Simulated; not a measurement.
# ThS2: a single-point run

Aim: the field gradients at the nuclei of ThS2, from a sound single-point run.

Computed with an electronic-structure code (DFT, PBE, plane-wave PAW, default files, scalar-relativistic, unless a step's input says otherwise).

### Step 1. The structure to begin with

Symmetry: Pnma, No. 62, orthorhombic system. The conventional cell has a = 7.267 Å, b = 4.273 Å, c = 8.615 Å, α = 90.00°, β = 90.00°, γ = 90.00°. Th (site symmetry m) has 9 S at 2.80 to 3.24 Å as nearest neighbours. S (site symmetry m) is surrounded by 4 Th at 2.80 to 2.85 Å. S (site symmetry m) has 5 Th at 2.95 to 3.24 Å as nearest neighbours.

As a file:

```xyz
12
Lattice="7.2670 0.0000 0.0000 0.0000 4.2730 0.0000 0.0000 0.0000 8.6150" Properties=species:S:1:pos:R:3 pbc="T T T"
Th    1.7982    1.0682    1.0322
Th    1.8353    3.2047    5.3397
Th    5.4317    1.0682    3.2753
Th    5.4688    3.2047    7.5828
S     6.2474    1.0682    0.6013
S     4.6531    3.2047    4.9088
S     2.6139    1.0682    3.7062
S     1.0196    3.2047    8.0137
S     7.0512    1.0682    5.7393
S     3.8493    3.2047    1.4318
S     3.4177    1.0682    7.1832
S     0.2158    3.2047    2.8757
```

### Step 2. The run

Contents of input.yaml:

```yaml
crystal:
  lattice:
    - [7.267, 0.0, 0.0]
    - [0.0, 4.273, 0.0]
    - [0.0, 0.0, 8.615]
  atoms:
    - { symbol: Th, position: [0.24745, 0.25, 0.11982] }
    - { symbol: Th, position: [0.25255, 0.75, 0.61982] }
    - { symbol: Th, position: [0.74745, 0.25, 0.38018] }
    - { symbol: Th, position: [0.75255, 0.75, 0.88018] }
    - { symbol: S, position: [0.8597, 0.25, 0.0698] }
    - { symbol: S, position: [0.6403, 0.75, 0.5698] }
    - { symbol: S, position: [0.3597, 0.25, 0.4302] }
    - { symbol: S, position: [0.1403, 0.75, 0.9302] }
    - { symbol: S, position: [0.9703, 0.25, 0.6662] }
    - { symbol: S, position: [0.5297, 0.75, 0.1662] }
    - { symbol: S, position: [0.4703, 0.25, 0.8338] }
    - { symbol: S, position: [0.0297, 0.75, 0.3338] }
kpoints:
  mp_grid: { grid: [4, 6, 3] }
scf:
  occupations: { method: fermi_dirac, width: 0.02 }
  max_iter: 75
hamiltonian:
  xc: pbe
  pseudopotentials: { kind: paw }
output:
  forces: true
  stress: true
  populations: true
  efg: { quadrupole_moments_barn: { S: -0.0694 }, contact_densities: true }
basis:
  ecutrho_ratio: 1
```

On the command line:

```bash
$ dft run input.yaml --threads 1 --pin off --max-ram 3072MiB --backend cpu --events-out ev --progress --plain --runs-dir out
```

Q: Will this input give a usable result? If not, why, and what should change?

This run ends as converged, with warnings (cutoff below recommended, gradients without spin orbit). Its log warns: «basis.ecutrho_ratio = 1 (ecutrho = 420 eV) is below the records' recommended 1680 eV»

Look at the input: basis.ecutrho_ratio is 1. The density cutoff must be at least four times the energy cutoff of the waves.

The test: delete basis.ecutrho_ratio (the default then holds).

Of two timed runs behind this (inputs of 12 atoms), the shorter needed 32 s of wall time and the longer 38 s, on one thread (processor not recorded). The program was a development build.
